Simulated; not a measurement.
Bulk crystal (InAs) after relaxation:

```cif
data_structure
_symmetry_space_group_name_H-M 'P6_3mc'
_symmetry_Int_Tables_number 186
_cell_length_a 4.2946
_cell_length_b 4.2946
_cell_length_c 7.0577
_cell_angle_alpha 90.000
_cell_angle_beta 90.000
_cell_angle_gamma 120.000
_cell_volume 112.73
loop_
_atom_site_label
_atom_site_type_symbol
_atom_site_symmetry_multiplicity
_atom_site_Wyckoff_symbol
_atom_site_fract_x
_atom_site_fract_y
_atom_site_fract_z
_atom_site_occupancy
In1 In 2 b 0.66667 0.33333 0.50055 1
As1 As 2 b 0.66667 0.33333 0.87495 1
```

Miller indices refer to the conventional cell of P6_3mc (No. 186), a = 4.295 Å, b = 4.295 Å, c = 7.058 Å, α = 90.00°, β = 90.00°, γ = 120.00°.

The (001) slab of 8 planes, 11.5 Å thick with 15 Å of vacuum as cut; outer planes In (top) and As (bottom).

Method: DFT PBEsol, scalar-relativistic, plane waves, PAW. Cutoff 420 eV; k points 9×9×1 on the computed 8-atom cell (Γ-centred); Gaussian smearing, width 0.10 eV; no spin polarisation. A dipole correction removes the field between periodic images along c.

With the atoms at the bulk's places:

```json
{
  "Surface energy (mean of both faces)": "1.06 J/m²",
  "Work function": "3.55 eV (top), 5.77 eV (bottom)",
  "Dipole of the slab along +c, per cell": "0.20 e·Å"
}
```

(1) What changes when all atoms relax within this surface cell and its symmetry?

## Answers

(1) The energy falls by 0.026 J/m² a face, and the largest move is 0.08 Å.

For the relaxed slab, the surface energy (mean of both faces) is 1.03 J/m² and the work function is 3.40 eV (top), 5.83 eV (bottom). The dipole of the slab along +c, per cell is 0.21 e·Å.

```json
{"plane (bottom to top)": "1", "atoms": "As", "spacing to next, bulk (Å)": "0.886", "relaxed (Å)": "0.896", "change (%)": "+1.0"}
{"plane (bottom to top)": "2", "atoms": "In", "spacing to next, bulk (Å)": "2.642", "relaxed (Å)": "2.728", "change (%)": "+3.2"}
{"plane (bottom to top)": "3", "atoms": "As", "spacing to next, bulk (Å)": "0.886", "relaxed (Å)": "0.824", "change (%)": "-7.0"}
{"plane (bottom to top)": "4", "atoms": "In", "spacing to next, bulk (Å)": "2.642", "relaxed (Å)": "2.704", "change (%)": "+2.3"}
{"plane (bottom to top)": "5", "atoms": "As", "spacing to next, bulk (Å)": "0.886", "relaxed (Å)": "0.825", "change (%)": "-6.9"}
{"plane (bottom to top)": "6", "atoms": "In", "spacing to next, bulk (Å)": "2.642", "relaxed (Å)": "2.740", "change (%)": "+3.7"}
{"plane (bottom to top)": "7", "atoms": "As", "spacing to next, bulk (Å)": "0.886", "relaxed (Å)": "0.781", "change (%)": "-11.9"}
{"plane (bottom to top)": "8", "atoms": "In", "spacing to next, bulk (Å)": "", "relaxed (Å)": "", "change (%)": ""}
```

The reference crystal is the wurtzite form of InAs, which isn't its usual structure.

Wall-clock times, where recorded: PBEsol single point (2 runs, 4 to 8 atoms), 24 to 95 s each on one thread of Arm Neoverse N1; PBEsol cell relaxation (4 atoms), 1.7 min on one thread of AMD EPYC 7R43 (Zen 3); PBEsol relaxation (8 atoms), 6.2 min on one thread of Arm Neoverse N1. Launch command: `dft run input.yaml --threads 1 --pin off --max-ram 2560MiB --backend cpu --events-out ev --progress --plain --runs-dir out`. Each time covers all that its run computed. The hosts were shared, and the program was a development build.
